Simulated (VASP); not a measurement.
# HBr: single point with PBE

HBr:

```
CELL_PARAMETERS angstrom
0.00000 2.82000 3.03150
2.77750 0.00000 3.03150
2.77750 2.82000 0.00000
ATOMIC_POSITIONS crystal
Br 0.50000 0.50000 0.50000
H 0.99835 0.99835 0.00165
```

```json
{
 "Program": "VASP 6.6.1",
 "Task": "single point",
 "Functional": "PBE",
 "Potentials or basis": "VASP PAW PBE potentials, release 64 (Br, H)",
 "Cutoff": "520 eV",
 "k mesh": "10 × 10 × 10",
 "Occupations": "fermi-dirac, width 0.02 eV",
 "Spin": "no spin polarisation",
 "Dipole correction": "no",
 "Further INCAR settings": "ALGO = Normal; EDIFF = 1e-06; NBANDS = 11"
}
```

| Item | Value |
| --- | --- |
| Pressure | -7.1 GPa |
| Largest force | 0.016 eV/Å |
| Band gap on the k mesh | none (metal or under the smearing width) |

Forces on the atoms (eV/Å):
```
Br   0.000  0.000  0.016
H    0.000  0.000 -0.016
```

Stress tensor (GPa, compression positive):
```
-9.36  0.00  0.00
 0.00 -8.08  0.00
 0.00  0.00 -3.90
```

Levels at points of the mesh, in eV from the Fermi level:
```tsv
k point	band 1	band 2	band 3	band 4	band 5	band 6	band 7	band 8	band 9
(0.00, 0.00, 0.00)	-13.31	-0.51	-0.04	-0.01	0.07	9.90	11.04	11.57	11.68
(0.50, 0.00, 0.00)	-12.98	-3.15	-0.28	-0.12	2.00	7.12	9.82	10.41	13.44
(0.50, 0.50, 0.00)	-12.95	-1.85	-0.62	-0.55	-0.52	8.62	11.40	13.58	14.26
(0.50, 0.00, 0.50)	-12.86	-1.89	-0.94	-0.59	-0.54	8.40	12.13	13.24	13.32
(0.00, 0.50, 0.50)	-12.85	-1.89	-0.94	-0.62	-0.59	8.33	12.30	13.29	13.36
```

Run time: 41 s on 1 thread of Intel(R) Xeon(R) Platinum 8488C (Sapphire Rapids) (shared host), peak memory 0.24 GiB.
